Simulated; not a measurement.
## Bi$_{2}$Se$_{3}$ at several levels of theory

One geometry, relaxed with PBE, and single points on it; plane waves with PAW potentials, scalar-relativistic unless the row names spin-orbit coupling. No spin polarisation. Meshes are on the primitive cell of 5 atoms. Gaps are the least over mesh and band path; pressure is positive in compression. Smearing is Gaussian, 0.02 eV.

```xyz
5
Lattice="2.0937 1.2088 10.4340 -2.0937 1.2088 10.4340 0.0000 -2.4175 10.4340" Properties=species:S:1:pos:R:3 pbc="T T T"
Bi    0.0000    0.0000   12.3829
Bi    0.0000    0.0000   18.9192
Se    0.0000    0.0000    0.0000
Se    0.0000    0.0000    6.9187
Se    0.0000    0.0000   24.3834
```

```tsv
level	cutoff (eV)	k mesh	gap (eV)	pressure (GPa)	rough cost with bands (core-min)
PBE	420	6×6×6	0.69	0.0	0.7
r2SCAN	500	6×6×6	0.99	-1.2	1
PBE with spin-orbit coupling	420	6×6×6	0.21	0.4	1.7
PBEsol	420	6×6×6	0.61	-2.4	0.7
```

Spin-orbit coupling is left out except in a row that names it, which matters for the bands of heavy elements. Each cell of Bi2Se3 holds layers, and where no dispersion correction was added their binding is poorly described.

Hardware used for the timed runs behind this: 2 threads of AMD EPYC 9R45 (Zen 5). The hosts were shared, and the program was a development build.
